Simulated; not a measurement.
# BW (Cmcm): notebook, part 2 of 2

## 3. Phonons, PBEsol

Contents of input.yaml:

```yaml
crystal:
  lattice:
    - [1.58090606, -4.24111568, 0.0]
    - [1.58090606, 4.24111568, 0.0]
    - [0.0, 0.0, 3.0951265]
  atoms:
    - { symbol: W, position: [0.14461477, 0.85538523, 0.25] }
    - { symbol: W, position: [0.85538523, 0.14461477, 0.75] }
    - { symbol: B, position: [0.43897816, 0.56102184, 0.25] }
    - { symbol: B, position: [0.56102184, 0.43897816, 0.75] }
kpoints:
  mp_grid: { grid: [9, 9, 9] }
scf:
  occupations: { method: fermi_dirac, width: 0.05 }
hamiltonian:
  xc: pbesol
  pseudopotentials: { kind: all_electron, datasets: crystal }
output: {}
phonons:
  method: fd
  supercell: [1, 1, 1]
```

Potentials or basis: all-electron PAW datasets made for the crystal.

Launch:

```bash
> dft run input.yaml --threads 2 --pin off --max-ram 6144MiB --backend cpu --events-out ev --progress --plain --runs-dir out
```

The program printed:

```text
Warning: RAYON_NUM_THREADS=2 ignored (pool sized by the plan → 2); use --threads N
hamiltonian.pseudopotentials.datasets: crystal makes datasets for this crystal and solves the spheres of its atoms anew in each pass: cutoff 320.0 eV, the density's 1280.0 eV; for an error of 0.50 meV an atom under PBE, 2.0 meV for the cell; an energy difference from a run of another recipe may be off by several times the error for the cell, under r2SCAN by more, where some 0.1 meV an atom stays at smaller errors; B in spheres of 0.926 Å, 3 of its electrons in bands; W in spheres of 1.376 Å, 6 of its electrons in bands, 22 on its site; only band paths and densities of states list, in semicore columns, the levels of the semicore shells that are solved separately: 4f of W, 5s of W, 5p of W
band count auto-derived: 21 (N_el = 18.0; filled up to band 9; 13 by the electrons, moments and atoms)
Engine: dft, x86_64-unknown-linux-gnu
Pseudopotentials: kind: all_electron
Pseudopotential: W, paw, valence charge 28, recommended cutoff 320 eV (normal), crystal/all_electron/pbesol/scalar/gaussian/W, Koelling and Harmon's equation, gaussian nucleus
Pseudopotential: B, paw, valence charge 3, recommended cutoff 320 eV (normal), crystal/all_electron/pbesol/scalar/gaussian/B, Koelling and Harmon's equation, gaussian nucleus
Functional definition: PBEsol
  exchange = pbesol_x
  correlation = pbesol_c
Crystal: 4 atoms, lattice volume = 41.504 Å³
Basis set: ecut = 320 eV, 545 PW (Γ), exchange–correlation on 54×54×40 points (8 copies of the dense FFT grid, shifted against one another)
Bands: 21, of which v1, the nominal top of the filled ones, is band 9 counted from 1 (8 counted from 0)
Symmetry: 8 space group operations
k-points: 125 of 729
Non-local potential: W, projectors of the file, l = 0: 1, l = 1: 1, l = 2: 2
Non-local potential: B, projectors of the file, l = 0: 1, l = 1: 1
PAW form: soft (Blöchl's): semilocal exchange-correlation on the pseudo side does not see the compensation charge
PAW one-centre angular grid: W, 590 points (default); XC on its mesh's 1823 points in the sphere
PAW one-centre angular grid: B, 110 points (default); XC on its mesh's 1951 points in the sphere
Initial density: superposition of atomic densities (neutral atoms: chi_scale 0, normalization atom)
Initial wavefunctions: pseudopotential atomic-orbital guess
Functional: x = pbesol(κ = 0.804, μ = 0.12345679012345678), c = pbesol(β = 0.046)
iter 1 solved again at ethr=7.33e-2 eV; its pass at ethr=1.00e-1 eV (dr2=1.32e1 eV) is discarded
SCF iter   1: F=—  HF=-879499.245558 eV  |F-HF|=—  |Δ(HF+E_count)|=         —  Δρ=1.44e-1  dr2=1.50e1  ethr=7.33e-2  ⟨swp⟩=2.0  Hψ=15559  notcnv=0
[... 101 lines left out ...]
By the cutoff:   a pressure is off by up to 0.007 GPa (1.2 times the spheres' own share and the shells' term, over an atom's volume, and 0.004 GPa: a bound that held against runs at twice the plane waves)
Past the cutoffs: a stress includes 0.0043 GPa for waves and charges beyond them, in addition to the slope of what the spheres take
In the spheres:  the bands' charges fall short by 2.5e-6 e at most (sound up to 1e-3), those of shells solved beside the bands by 1.5e-7 e (sound up to 5e-4)
Fermi energy:    26.745179 eV
--- Per-component energies (eV) ---
  E_band       = 380.983824
  E_kinetic    = 313.299545
  E_local      = -7790.248852  (includes V_loc(G=0)·N_el)
  E_nonlocal   = 9.528617
  E_hartree    = 4548.964624
  E_xc         = -280.083487
  E_vxc        = -262.905941  (∫ρ·V_xc dr)
  E_paw        = -899105.119917  (= ΣΔE_a)
  E_vpaw       = -36339.960859  (= ΣTr[D̂ρ^β])
  E_ewald      = -12545.202180
  E_smearing   = -0.011905  (= −TS)
  E_closure    = 35353.342127  (closes the sum)
  Σ components = -879495.531428   (vs F -879495.531428, Δ=0.00e0)
  The terms above E_closure are by the made datasets' own strengths, without shells solved beside the bands.
--- Forces (eV/Å), atoms counted from 1 ---
  atom   1  W      0.00000000    -0.01461152     0.00000000
  atom   2  W      0.00000000     0.01461152     0.00000000
  atom   3  B      0.00000000     0.03743203     0.00000000
  atom   4  B      0.00000000    -0.03743203     0.00000000
  max |Σ_I F_I| component: 6.94e-18 eV/Å
--- Band table (eV; the first three rows and the last of 125) ---
  k-point 0: bands = ["12.5356", "17.7250", "21.1883", "21.6691", "22.0255", "22.1757", "23.8891", "25.4177", "25.9986", "26.7101", "27.8817", "27.8827", "28.9587", "30.7570", "30.8190", "34.0056", "34.1484", "34.1995", "34.8681", "37.0024", "37.1574"]
  k-point 1: bands = ["12.7473", "17.9245", "20.7018", "21.8364", "21.8798", "22.3595", "23.6558", "24.8340", "25.9791", "26.9516", "27.7881", "27.9622", "28.8770", "31.1005", "31.8223", "33.5557", "33.8643", "34.4482", "35.6287", "37.0981", "37.6714"]
  k-point 2: bands = ["13.3504", "18.4180", "19.6419", "21.5777", "22.2435", "22.6769", "23.0219", "23.6519", "26.2044", "27.5635", "27.9574", "28.2159", "28.9346", "31.3460", "32.6722", "33.4580", "33.7221", "35.1424", "37.0743", "37.1906", "38.5855"]
  k-point 124: bands = ["15.6784", "16.5964", "20.2458", "21.2410", "22.6439", "22.8428", "23.0083", "23.7143", "25.2238", "26.1967", "26.5298", "27.2497", "28.8833", "29.3217", "35.2934", "35.3999", "35.7084", "36.4879", "37.0737", "37.7527", "39.3414"]
--- Phonons: 6 displaced members + reference (amplitude 0.0025 Å, Σ member SCF iterations 44) ---
  symmetry images taken by strict's conditions (phonons.symmetry_images: auto; settled by no image being taken that strict refuses)
  ASR residual: 1.921e-3 → 0.000e0 eV/Å²; symmetrization residual: 6.386e-4 eV/Å²
  largest component of a force at the reference: 3.7e-2 eV/Å
  ASR residual per site (eV/Å²): 1.63e-3 1.63e-3 1.92e-3 1.92e-3
  Γ frequencies (cm⁻¹): 0.00 0.00 0.00 158.58 167.04 207.96 475.35 486.66 563.01 577.37 580.18 658.42
  density of states and harmonic sums: on the 21×21×20 q-mesh, interpolated from the force constants of a 1×1×1 supercell (no non-analytic term)
  largest difference from the sums on the solved wave vectors: F 4.75e-1 eV, S 7.33e-4 and C_V 2.58e-4 eV/K
  zero-point energy: 0.259285 eV/cell   skipped modes (ω ≤ 0): 3   left out of the sums: 2.83e-5 of the cell's modes: C_V's classical limit lies that fraction below 3 k_B per atom; for a crystal, a wire or a layer, F and S can be off by more, and a phonons.interpolated_qmesh denser along its periods is the remedy for the sampling
```

phdos.tsv:

```text
# omega_inv_cm	omega_thz	g_bin_mean(omega)[modes/inv_cm]
# format = dft-phdos/2
# interpolated_qmesh = 21 21 20
# force_constants_supercell = 1 1 1
# lo_to_splitting: not included (the non-analytic LO-TO correction is not applied to the interpolated dynamical matrix; polar crystals: no LO-TO splitting at GAMMA, and LO and other optical branches, acoustic branches and sound speeds, and with them the density of states and the thermodynamics, can be off between the wave vectors that the force constants were sampled on, most near GAMMA; a larger extent of the force constants narrows that region and is not shown to mend the acoustic slopes)
# g_bin_mean(omega): the modes in a bin one row spacing wide, centred on omega, divided by that spacing. A flat band (one whose frequency is the same at every q-point) is counted whole in the row whose bin holds it (on the edge of two bins, in the lower row). The modes of the run's own cell are the sum of g_bin_mean times the row spacing in inv_cm (a plain sum, not the trapezoid rule); for a one-atom cell on a GAMMA-only q-mesh every row is zero, so that sum is 0, not 3
0.000000	0.000000	3.762210e-8
1.316832	0.039478	9.781745e-7
2.633665	0.078955	3.686965e-6
3.950497	0.118433	8.201617e-6
5.267329	0.157911	1.452213e-5
6.584161	0.197388	2.264850e-5
[... 493 lines left out ...]
657.099318	19.699342	5.598381e-2
658.416150	19.738820	1.257239e-2
```

Run time: 20 min. Hardware: 2 threads of Intel Xeon at 2.50GHz (Skylake/Cascade Lake), shared host; peak memory 2.6 GiB.

What came out:

* Free energy: -879495.5314 eV
* Largest force: 0.037 eV/Å
* Band gap on the k mesh: none (metal or under the smearing width)
* Highest phonon frequency at Γ: 658 cm⁻¹

Forces in eV/Å, atoms in the order of the input:
```
W    0.000 -0.015  0.000
W    0.000  0.015  0.000
B    0.000  0.037  0.000
B    0.000 -0.037  0.000
```

Levels at points of the mesh, in eV from the Fermi level:
| k point | band 7 | band 8 | band 9 | band 10 | band 11 | band 12 |
| --- | --- | --- | --- | --- | --- | --- |
| (0.00, 0.00, 0.00) | -2.86 | -1.33 | -0.75 | -0.04 | 1.14 | 1.14 |

Phonon frequencies in cm⁻¹ (negative: imaginary):
```tsv
q point	frequencies
(0.000, 0.000, 0.000)	0 0 0 159 167 208 475 487 563 577 580 658
```

Caveat: a metal's response needs a denser mesh. Spin-orbit coupling is left out, which matters for the levels of W.
